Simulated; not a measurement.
Run this with the program's Python interface and show what comes out.

`run_vcrelax.py`
```python
"""Cell relaxation of SiO2."""

import dft
from ase import Atoms
from ase.data import atomic_numbers
from ase.io import write
import numpy as np
from pymatgen.core import Structure
from pymatgen.symmetry.analyzer import SpacegroupAnalyzer
import spglib

def edges_and_angles(cell):
    cell = np.asarray(cell)
    a, b, c = np.linalg.norm(cell, axis=1)
    cosines = cell[1] @ cell[2] / (b * c), cell[0] @ cell[2] / (a * c), cell[0] @ cell[1] / (a * b)
    return (a, b, c, *np.degrees(np.arccos(cosines)))

lattice = dft.Lattice.of(
    (4.91636, 0.0, 0.0),
    (-2.45818, 4.25769265, 0.0),
    (0.0, 0.0, 5.4084),
)
sites = [
    ("Si", (0.46973, 0.0, 2 / 3)),
    ("Si", (0.0, 0.46973, 1 / 3)),
    ("Si", (0.53027, 0.53027, 0.0)),
    ("O", (0.41354, 0.26758, 0.78558)),
    ("O", (0.73242, 0.14596, 0.45224667)),
    ("O", (0.85404, 0.58646, 0.11891333)),
    ("O", (0.26758, 0.41354, 0.21442)),
    ("O", (0.14596, 0.73242, 0.54775333)),
    ("O", (0.58646, 0.85404, 0.88108667)),
]
system = dft.Crystal(lattice=lattice)
for symbol, position in sites:
    system = system.atom(symbol, position)

# edges free, angles fixed
model = (
    system.calculation()
    .functional("pbe")
    .pseudopotentials("paw")
    .kpoints(6, 6, 4, center="gamma")
    .occupations("fixed")
    .relax(force_tolerance=0.03, max_steps=60, fix_cell=["angles"])
)
steps = []


def collect(event):
    if event["event"] == "relax_step":
        steps.append(event["data"])


outcome = model.session().plan().execute(on_event=collect)
r = outcome.report
for s in steps:
    flag = "" if s["accepted"] else "  (rejected)"
    print("step %2d  E = %.5f eV  largest force component = %.4f eV/A%s" % (s["step"], s["lagrangian_ev"], s["allowed_force_max_ev_ang"], flag))

first, last = steps[0], steps[-1]
symbols = [site.symbol for site in outcome.lattice.sites]
print(f"energy gained {first['lagrangian_ev'] - last['lagrangian_ev']:.4f} eV in {len(steps) - 1} steps")
for label, vectors in (("before", first["cell_ang"]), ("after", outcome.lattice.cell_ang)):
    print(label, "a b c (A) {:.4f} {:.4f} {:.4f}  angles {:.2f} {:.2f} {:.2f}".format(*edges_and_angles(vectors)), f" V = {abs(np.linalg.det(vectors)):.3f} A^3")
print("final stress xx yy zz (GPa, compression positive):", np.round(np.diag(r["stress_gpa"]), 3) + 0.0)

relaxed = Atoms(symbols, positions=[site.position_ang for site in outcome.lattice.sites], cell=outcome.lattice.cell_ang, pbc=True)
write("relaxed.vasp", relaxed, format="vasp")

change = np.array(last["positions_ang"]) @ np.linalg.inv(last["cell_ang"]) - np.array(first["positions_ang"]) @ np.linalg.inv(first["cell_ang"])
moved = np.linalg.norm(change @ np.array(last["cell_ang"]), axis=1)
print("displacement within the cell, strain taken out (A):", " ".join(f"{s}:{d:.3f}" for s, d in zip(symbols, moved)))

fractions = [site.position_frac for site in outcome.lattice.sites]
numbers = [atomic_numbers[s] for s in symbols]
for tolerance in (1e-3, 1e-2, 1e-1):
    print(f"space group at {tolerance} A:", spglib.get_spacegroup((outcome.lattice.cell_ang, fractions, numbers), symprec=tolerance))

print("atom   start x y z (A)              end x y z (A)")
for symbol, a, b in zip(symbols, first["positions_ang"], last["positions_ang"]):
    print(f"{symbol:3s}", " ".join(f"{v:8.4f}" for v in a), "  ", " ".join(f"{v:8.4f}" for v in b))

energy = r["free_energy_ev"]
print("F of the SiO2 cell: {:.6f} eV = {:.6f} Ry = {:.6f} Ha".format(energy, energy / 13.605693, energy / 27.211386))
print("Fermi level {:.4f} eV, {} k-points, {} symmetry operations".format(r["fermi_energy_ev"], r["n_kpoints"], r["n_symmetry_ops"]))

final = Structure(outcome.lattice.cell_ang, [s.symbol for s in outcome.lattice.sites], [s.position_frac for s in outcome.lattice.sites])
analyser = SpacegroupAnalyzer(final, symprec=0.01)
standard = analyser.get_conventional_standard_structure()
print(analyser.get_crystal_system(), analyser.get_space_group_symbol(), len(standard), "atoms in the conventional cell")
print("a b c (A):", [round(x, 4) for x in standard.lattice.abc], " angles:", [round(x, 2) for x in standard.lattice.angles])
print(f"mass density {float(final.density):.3f} g/cm^3")
```

```console
$ python run_vcrelax.py
DeckWarning: basis.ecutwfc = 420 eV, auto-derived from the records' recommended cutoffs: set by Si (normal level)
DeckWarning: crystal.symmetry: narrowed to the stabiliser of the fixed cell quantities (relax.cell.fix) — unitary ops 6 → 2. The narrowing is safe, since a smaller group never makes results wrong: [...]
step  1  E = -5322.12544 eV  largest force component = 0.3286 eV/A
step  2  E = -5322.17898 eV  largest force component = 0.1773 eV/A
step  3  E = -5322.19338 eV  largest force component = 0.0319 eV/A
step  4  E = -5322.19328 eV  largest force component = 0.0372 eV/A
step  5  E = -5322.19205 eV  largest force component = 0.0170 eV/A
step  6  E = -5322.22032 eV  largest force component = 0.0168 eV/A
step  7  E = -5322.21835 eV  largest force component = 0.0041 eV/A
step  8  E = -5322.21771 eV  largest force component = 0.0033 eV/A
step  9  E = -5322.21697 eV  largest force component = 0.0009 eV/A
step 10  E = -5322.22256 eV  largest force component = 0.0009 eV/A
energy gained 0.0971 eV in 9 steps
before a b c (A) 4.9164 4.9164 5.4084  angles 90.00 90.00 120.00  V = 113.211 A^3
after a b c (A) 5.0201 5.0201 5.5093  angles 90.00 90.00 120.00  V = 120.242 A^3
final stress xx yy zz (GPa, compression positive): [0.031 0.031 0.021]
displacement within the cell, strain taken out (A): Si:0.034 Si:0.034 Si:0.034 O:0.079 O:0.079 O:0.079 O:0.079 O:0.079 O:0.079
space group at 0.001 A: P3_221 (154)
space group at 0.01 A: P3_221 (154)
space group at 0.1 A: P3_221 (154)
atom   start x y z (A)              end x y z (A)
Si    2.3094   0.0000   3.6056      2.3922  -0.0000   3.6729
Si   -1.1547   2.0000   1.8028     -1.1961   2.0717   1.8364
Si    1.3035   2.2577   0.0000      1.3140   2.2758   0.0000
O     1.3754   1.1393   4.2487      1.4387   1.1120   4.3775
O     3.2420   0.6215   2.4459      3.3378   0.6899   2.5411
O     2.7571   2.4970   0.6431      2.7537   2.5457   0.7047
O     0.2990   1.7607   1.1597      0.2436   1.8019   1.1317
O    -1.0828   3.1184   2.9625     -1.0714   3.2356   2.9682
O     0.7839   3.6362   4.7653      0.8278   3.6576   4.8046
F of the SiO2 cell: -5322.222564 eV = -391.176147 Ry = -195.588073 Ha
Fermi level 1.9939 eV, 47 k-points, 2 symmetry operations
trigonal P3_221 9 atoms in the conventional cell
a b c (A): [5.0201, 5.0201, 5.5093]  angles: [90.0, 90.0, 120.0]
mass density 2.489 g/cm^3
```
(Warnings from the package without file and line, shortened.)

It writes `relaxed.vasp`:
```text
Si O
 1.0000000000000000
     5.0201391956247461   -0.0000000000000000    0.0000000000000000
    -2.5100695978123730    4.3475680739450073   -0.0000000000000000
     0.0000000000000000   -0.0000000000000000    5.5092919985120803
 Si  O
   3   6
Cartesian
  2.3922244166149520 -0.0000003133659905  3.6728623501692219
 -1.1961124796903848  2.0717269596589625  1.8364296483428573
  1.3139578090804833  2.2758416843292837  0.0000000000000000
  1.4386672375179959  1.1119504187486724  4.3775496916539423
  3.3378286529122936  0.6899472020186546  2.5411194318650554
  2.7537136542563299  2.5456698483254137  0.7046869323294292
  0.2436436916260970  1.8018975846573013  1.1317423068581380
 -1.0714025222379979  3.2356180079109640  2.9681725666470244
  0.8277579311697227  3.6576209034967664  4.8046050661826500
```

Total energies depend on the potentials; only differences at equal settings carry meaning. A total without «per atom» is that of the whole cell that was run. The Fermi level of a run with fixed occupations marks the highest occupied state on its mesh, not mid-gap. Only differences from the Fermi energy are physical; the zero of the scale is a convention. Energies along a relaxation are free energies. Rows at an unchanged volume are solved on a plane-wave basis chosen afresh for that cell, so the energy can jump there; the script counts such rows among its steps. The structure is a deposited one; some such entries were measured under pressure or heat, so a shift against it needn't be the functional's error alone. Timing: 100 s on 1 thread of Arm Neoverse V2 (shared host), peak memory 0.54 GiB.
